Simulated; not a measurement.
## Relaxing Nb₂O₅

All numbers below come from DFT PBEsol, scalar-relativistic, plane waves, PAW. (420 eV cutoff, 8×8×8 k-mesh, Gaussian smearing of 0.02 eV, no spin polarisation)

What was changed: relaxed at 2 GPa.

Command:

```bash
dft run input.yaml --threads 2 --pin off --max-ram 5120MiB --backend cpu --events-out ev --progress --plain --runs-dir out
```

Input:

```yaml
crystal:
  lattice:
    - [6.3928297959, -1.897955223, 0.0101166232]
    - [6.3928297959, 1.897955223, 0.0101166232]
    - [-0.051572586, 0.0, 3.9326106694]
  atoms:
    - { symbol: Nb, position: [0.8533779805, 0.8533779805, 0.9376219976] }
    - { symbol: Nb, position: [0.1466220195, 0.1466220195, 0.0623780024] }
    - { symbol: O, position: [0.8511423768, 0.8511423768, 0.4867474222] }
    - { symbol: O, position: [0.1488576232, 0.1488576232, 0.5132525778] }
    - { symbol: O, position: [0.0, 0.0, 0.0] }
    - { symbol: O, position: [0.6848451588, 0.6848451588, 0.0037574677] }
    - { symbol: O, position: [0.3151548412, 0.3151548412, 0.9962425323] }
basis:
  ecutwfc: 420
kpoints:
  mp_grid: { grid: [8, 8, 8] }
hamiltonian:
  xc: pbesol
scf:
  occupations: { method: gaussian, width: 0.02 }
output:
  forces: true
  stress: true
  eigenvalues: true
relax:
  adjacent_minimum: "off"
  f_tol: 0.008
  max_steps: 50
  cell: { stress_tol: 0.08, p_target: 2.0 }
```

F is the free energy. Steps run on the plane waves of an earlier cell, but the last one, and at times one on the way, on a freshly chosen basis, so a repeated geometry can differ a little in energy. The relaxation lowers the enthalpy F + PV at the target pressure, so F itself can rise.

Steps:

```
step F − F(1) (eV) largest force component (eV/Å) V (Å³/atom) P (GPa)
   1         0.0000                           0.363       13.633     4.24
   2        -0.0146                           0.078       13.753     1.89
   3        -0.0142                           0.060       13.741     1.98
   4        -0.0128                           0.075       13.727     1.93
   5        -0.0138                           0.007       13.728     2.00
   6        -0.0167                           0.007       13.728     2.06
   7        -0.0170                           0.012       13.733     2.00
   8        -0.0170                           0.000       13.733     2.00
   9        -0.0171                           0.000       13.733     2.00
```

Relaxed structure:

```xyz
7
Lattice="6.4143 -1.9036 0.0102 6.4143 1.9036 0.0102 -0.0517 0.0000 3.9363" Properties=species:S:1:pos:R:3 pbc="T T T"
Nb   10.8990    0.0000    3.7102
Nb    1.8779    0.0000    0.2466
O    10.8913    0.0000    1.9238
O     1.8856    0.0000    2.0329
O     0.0000    0.0000    0.0000
O     8.7839    0.0000    0.0280
O     3.9930    0.0000    3.9287
```

The structure is monoclinic, space group C2/m (No. 12). Conventional cell: a = 12.829 Å, b = 3.807 Å, c = 3.937 Å, α = 90.00°, β = 90.66°, γ = 90.00°. Around Nb (site symmetry m) lie 4 O at 1.79 to 1.98 Å. Around O (site symmetry m) lie 1 Nb at 1.79 Å. O (site symmetry 2/m) has 2 Nb at 1.89 Å as nearest neighbours. O (site symmetry m) has 3 Nb at 1.98 to 2.18 Å as nearest neighbours.

The run converged. It took 65 s on 2 threads of Intel(R) Xeon(R) 6975P-C (Granite Rapids), on a shared host, peak memory 0.69 GiB.